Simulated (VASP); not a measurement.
A run of VASP 6.6.1:

File INCAR:

```
SYSTEM = MoSe2
PREC     = Accurate       ! precision mode
ENCUT    = 600            ! plane-wave cutoff, eV
EDIFF    = 1E-6           ! SCF threshold, eV
ISMEAR   = 0              ! smearing method
SIGMA    = 0.03           ! smearing width, eV
LREAL    = .False.        ! projectors in reciprocal space
LASPH    = .True.         ! aspherical terms in the spheres
NELM     = 80             ! most SCF steps
ALGO     = Normal         ! electronic algorithm
ISIF     = 3              ! what is computed and relaxed
LWAVE    = .False.        ! write WAVECAR
LCHARG   = .False.        ! write CHGCAR
GGA      = PE             ! functional
IVDW     = 12             ! dispersion correction
IBRION   = 2              ! ionic algorithm
NSW      = 90             ! ionic steps
EDIFFG   = -0.01          ! ionic threshold
LATTICE_CONSTRAINTS= .TRUE. .TRUE. .FALSE.
KPAR     = 4
```

KPOINTS

```
Automatic mesh
0
Gamma
  12 12 1
  0 0 0
```

Contents of POSCAR:

```
MoSe2
1.0
    3.2880000000      0.0000000000      0.0000000000
   -1.6440000000      2.8474915300      0.0000000000
    0.0000000000      0.0000000000     21.2250000000
Se Mo
2 1
Direct
    0.3333333300      0.6666666700      0.4240282700
    0.3333333300      0.6666666700      0.5759717300
    0.6666666700      0.3333333300      0.5000000000
```

Potentials or basis: VASP PAW PBE potentials, release 64 (Se, Mo_sv).

The run is started by

```sh
$ cat potpaw_PBE.64/Se/POTCAR potpaw_PBE.64/Mo_sv/POTCAR > POTCAR
$ mpirun -np 4 vasp_std > vasp.out
```

Hardware: 4 MPI ranks on Intel(R) Xeon(R) 6975P-C (Granite Rapids) (shared host).

How long does it take, and how much memory?

Wall time 92 s on 4 MPI ranks on Intel(R) Xeon(R) 6975P-C (Granite Rapids), with other jobs on the host, peak memory 0.46 GiB a rank. Counts: scf iterations 77, k points 19, ion steps 9.
